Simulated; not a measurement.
Wanted: the native input for a run.

```yaml
Task: band structure
Functional: r2SCAN
Potentials_or_basis: all-electron LAPW, scalar-relativistic
Cutoff: 233 eV (chosen from the basis error)
Basis_error_allowed: 0.001 eV/atom
k_mesh: 9 × 9 × 9
Occupations: fermi-dirac, width 0.05 eV
Spin: no spin polarisation
```

Crystal: AlCu.

```xyz
2
Lattice="2.9975 0.0000 0.0000 0.0000 2.9975 0.0000 0.0000 0.0000 2.9975" Properties=species:S:1:pos:R:3 pbc="T T T"
Cu    1.4988    1.4988    1.4988
Al    0.0000    0.0000    0.0000
```

The cell comes from a database or a generator and needn't be the stable form of this composition.

These files were run (other wordings do the same):

input.yaml

```yaml
crystal:
  lattice:
    - [2.997509, 0.0, 0.0]
    - [0.0, 2.997509, 0.0]
    - [0.0, 0.0, 2.997509]
  atoms:
    - { symbol: Cu, position: [0.5, 0.5, 0.5] }
    - { symbol: Al, position: [0.0, 0.0, 0.0] }
kpoints:
  mp_grid: { grid: [9, 9, 9] }
  band_path:
    path:
      - [0.0, 0.0, 0.0]
      - [0.0, 0.5, 0.0]
      - [0.5, 0.5, 0.0]
      - [0.0, 0.0, 0.0]
      - [0.5, 0.5, 0.5]
      - [0.0, 0.5, 0.0]
    npoints: 10
scf:
  occupations: { method: fermi_dirac, width: 0.05 }
hamiltonian:
  xc: r2scan
  pseudopotentials: { kind: all_electron, lapw: { basis_error: 0.001 } }
output:
  forces: true
  stress: true
  eigenvalues: true
```

Potentials or basis: all-electron LAPW, scalar-relativistic.

Launch:

```sh
$ dft run input.yaml --threads 1 --pin off --max-ram 3072MiB --backend cpu --events-out ev --progress --plain --runs-dir out
```

It gave:

```
Pressure                : -4.8 GPa
Band gap along the path : none (metal or under the smearing width)
```

It took 18 s on 1 thread of Arm Neoverse N1, with other jobs on the host, peak memory 0.33 GiB.
